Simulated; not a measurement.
The system is CuCl2.

```
Cu Cl
1.0
     4.52065    0.00000    0.00000
     0.00000    4.52065    0.00000
     0.00000    0.00000    4.31771
Cu Cl
1 2
Direct
  0.00000 0.00000 0.00000
  0.00000 0.50000 0.00000
  0.50000 0.00000 0.00000
```

Measurements of this composition are mostly on another form, of space group No. 12.

Base run:

```yaml
Program: an electronic-structure code
Functional: PBEsol
Potentials_or_basis: built-in PAW
Cutoff: 420 eV
Density_cutoff: 1680 eV
k_mesh: 6 × 6 × 6
Occupations: fermi-dirac, width 0.05 eV
Spin: no spin polarisation
```

Its results: band gap on the k mesh none (metal or under the smearing width); pressure -1.6 GPa.

Task: The run is repeated on the same cell with these changes: functional from PBEsol to LDA. What comes out?

Result: Band gap on the k mesh none (metal or under the smearing width); pressure -3.3 GPa.

LDA binds more tightly than PBEsol, so the same cell stands under less pressure.

Caveats: an odd number of electrons without spin polarisation forces a metal; a magnetic or distorted state may lie lower; the run has no spin polarisation; semilocal functionals often make such compounds metallic where correlation or magnetic order opens a gap, which also shifts bond lengths; the PAW data sets come from PBE, with cores solved anew for the run's functional, which leaves a small shift of forces and pressure; this functional lacks dispersion, which binds the layers, so the pressure and a relaxed spacing across them are unreliable (some runs).

Not every run made on this cell is shown here.

Time and hardware: of two timed runs behind this (inputs of 3 atoms), the shorter needed 8.5 s of wall time and the longer 11 s, on 2 threads of AMD EPYC 7R43 (Zen 3). For example: LDA band structure, 11 s. Launch command: `dft run input.yaml --threads 2 --pin off --max-ram 5632MiB --backend cpu --events-out ev --progress --plain --runs-dir out`. The hosts were shared with other jobs. The program was a development build.
